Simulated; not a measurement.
## GdAg: pressure and energy less free atoms against volume scale

Periodic Kohn-Sham DFT of a crystal at fixed atoms, scaled to volume_scale times the given cell; pressure positive in compression, energy less spherical unpolarised free atoms, largest_vzz the field gradient of largest size among the nuclei. The results are calculated, by an electronic-structure code.

The cell before it is scaled or strained (space group Pm-3m, No. 221):
```
GdAg
1.0
      3.6600     0.0000     0.0000
      0.0000     3.6600     0.0000
      0.0000     0.0000     3.6600
Gd Ag
1 1
Direct
  0.50000 0.50000 0.50000
  0.00000 0.00000 0.00000
```

Settings of every row: method all-electron LAPW; functional PBE; relativity scalar; k mesh 10x10x10; filling fermi-dirac; smearing width 0.03 eV; basis error target 0.5 meV/atom; nucleus gaussian.

Atom:
```
element  start moment (bohr magneton)
     Gd                             7
     Ag                             0
```

Limits: no spin-orbit coupling on heavy atoms; open f shell, the state may not be the lowest; with one magnetic atom in the cell only parallel moments are possible.

```
row  volume scale  V (Å³/atom)  pressure (GPa)  energy less free atoms (eV/atom)  cell moment (bohr magneton)
  1        0.9405       23.055           5.781                           -8.6896                        7.226
  2          0.98       24.024               ?                                 ?                            ?
  3             1       24.514           1.355                            -8.721                        7.137
  4          1.02       25.004           0.141                           -8.7233                        7.119
  5          1.06       25.985          -1.943                           -8.7175                        7.097
```

Question: what pressure and energy less free atoms should row 2 give?

Worked fit of pressure. Take u = (V_r/V)^(2/3) − 1 with V_r = 24.759 Å³ an atom, which is twice the finite (Eulerian) strain; such expansions in the strain, on which the Birch-Murnaghan equation of state is built, carry the rest volume and the bulk modulus. The shown rows have u = 0.04869, 0.00665, -0.00654, -0.03171. Least squares give pressure = 0.7325 + 91.992 × u + 240.19 × u² GPa; a straight line predicts inner rows, each left out in turn, worse (root mean square 0.24 against 0.00029 GPa). All shown rows lie on it to the printed digit. The withheld row has u = 0.02029, so the fit gives 0.7325 + 91.992 × (0.02029) + 240.19 × (0.02029)² = 2.698 GPa.

The calculation gave 2.692 GPa. The fit lies 0.006 GPa (0.078 % of the column's range) above it; its largest miss of a shown row is 0.000 GPa.

Worked fit of energy less free atoms. Take u = (V_r/V)^(2/3) − 1 with V_r = 24.759 Å³ an atom, which is twice the finite (Eulerian) strain; such expansions in the strain, on which the Birch-Murnaghan equation of state is built, carry the rest volume and the bulk modulus. The shown rows have u = 0.04869, 0.00665, -0.00654, -0.03171. Least squares give energy less free atoms = −8.72261 + 0.1699 × u + 10.436 × u² eV/atom; a straight line predicts inner rows, each left out in turn, worse (root mean square 0.011 against 4.6e-05 eV/atom). All shown rows lie on it to the printed digit. The withheld row has u = 0.02029, so the fit gives −8.72261 + 0.1699 × (0.02029) + 10.436 × (0.02029)² = -8.7149 eV/atom.

The calculation gave -8.7148 eV/atom. The fit lies 0.0001 eV/atom (0.3 % of the column's range) below it, one unit of the last digit.

The other values of row 2: cell moment 7.163 bohr magneton.

Time and hardware: 5 timed runs behind this (inputs of 2 atoms) took 1.7 to 2 min of wall time each (median 1.8 min), on one thread (processor not recorded). The program was a development build.
